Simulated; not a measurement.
## What moves the field gradients of H₄NF?

Cell of run 1: an entry of the Crystallography Open Database (COD).

```cif
data_H4NF
_symmetry_space_group_name_H-M 'P6_3mc'
_symmetry_Int_Tables_number 186
_cell_length_a 4.4360
_cell_length_b 4.4360
_cell_length_c 7.1580
_cell_angle_alpha 90.000
_cell_angle_beta 90.000
_cell_angle_gamma 120.000
loop_
_atom_site_label
_atom_site_type_symbol
_atom_site_symmetry_multiplicity
_atom_site_Wyckoff_symbol
_atom_site_fract_x
_atom_site_fract_y
_atom_site_fract_z
H1 H 2 b 0.3333 0.6667 0.2308
H3 H 6 c 0.4583 0.5417 0.4214
N N 2 b 0.3333 0.6667 0.3735
F F 2 b 0.3333 0.6667 0.0000
```

One atom of each set is listed.

Relaxed positions (PBE, cell held):

H1 (0.3333, 0.6667, 0.2273)
H3 (0.4623, 0.5377, 0.4231)
N (0.3333, 0.6667, 0.3743)
F (0.3333, 0.6667, 0.9976)

All runs are DFT with the program (plane waves and PAW, scalar-relativistic unless spin–orbit coupling is named, Γ-centred meshes, Fermi–Dirac smearing where given) in this cell.

Run 1: PBE, atoms as given; 420 eV, 5×5×3 k-points, smearing 0.02 eV.
Run 2: PBE, atoms relaxed; 420 eV, 5×5×3 k-points, smearing 0.02 eV.
Run 3: r2SCAN, at the relaxed atoms; 500 eV, 5×5×3 k-points, smearing 0.02 eV.

Task: What does each run give, and what moves the gradients most?

Result: 

```csv
run,H1 V_zz (η),H3 V_zz (η),N V_zz (η)
1,2.87 (0.00),2.96 (0.00),-0.17 (0.00)
2,2.26 (0.00),2.31 (0.00),-0.061 (0.00)
3,2.18 (0.00),2.22 (0.00),-0.059 (0.00)
```

V_zz in 10²¹ V/m²; 3 of the 4 sets of like atoms are followed. Against run 1, the gradient tensors on these sites move by at most 0.64 in run 2 (H3), 0.73 in run 3 (H3). Taken one at a time, the positions of the atoms (as given or relaxed) move the tensors on these sites by up to 0.64 (largest principal value of the change, on H3), the functional (r2SCAN with its higher cutoff) by 0.09 (H3).

The lattice is static: at room temperature ammonium may turn and average the couplings of its hydrogen. In runs 1, 3 the atoms aren't at the calculated equilibrium (largest force 1.2, 0.37 eV/Å).

Cost: 3 timed runs behind this (inputs of 12 atoms) needed 6.6 to 13 s of wall time each, on one thread of Intel Xeon Platinum 8488C (Sapphire Rapids). Launch command: `dft run input.yaml --threads 1 --pin off --max-ram 2560MiB --backend cpu --events-out ev --progress --plain --runs-dir out`. The hosts were shared with other jobs. The program was a development build.
